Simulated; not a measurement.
BW₂ (I4/mcm)

These are results of an electronic-structure code, DFT PBEsol, scalar-relativistic, plane waves, PAW, not measurements.

Cutoff 420 eV; k points 10×10×10 on the computed 6-atom cell (Γ-centred); Gaussian smearing, width 0.10 eV; no spin polarisation.

The structure is relaxed at this level of theory with its symmetry kept. Whether it is the stable form of this composition wasn't checked.

Symmetry: I4/mcm, No. 140, tetragonal system. The conventional cell has a = 5.536 Å, b = 5.536 Å, c = 4.751 Å, α = 90.00°, β = 90.00°, γ = 90.00°. B (site symmetry 422) is surrounded by 8 W at 2.37 Å and 2 B at 2.38 Å. W (site symmetry m2m) is surrounded by 4 B at 2.37 Å and 3 W at 2.66 to 2.69 Å.

| Item | Value |
| --- | --- |
| Volume per atom | 12.13 Å³ |
| Formation energy from the elements' standard states (uncorrected) | -0.300 eV/atom |
| Kohn–Sham band gap | none (metal) |
| Density of states at the Fermi level | 3.71 states/eV per cell |
| Löwdin character within 0.5 eV of the Fermi level | W 5d 88 % |
| Bulk modulus | 348 GPa |
| Its pressure derivative | 4.2 |
| Bader charges (e) | B (2 in the cell) -0.92, W (4 in the cell) 0.46 |

Spin-orbit coupling is left out, which matters for the bands of heavy elements.

Cost: 8 of the runs behind this needed 0.59 to 61 s of wall time each (median 31 s), on 1 to 8 threads of Arm Neoverse V2 or Intel Xeon Platinum 8375C (Ice Lake), where recorded. Some hosts were shared, so the times are rough. The program was a development build.
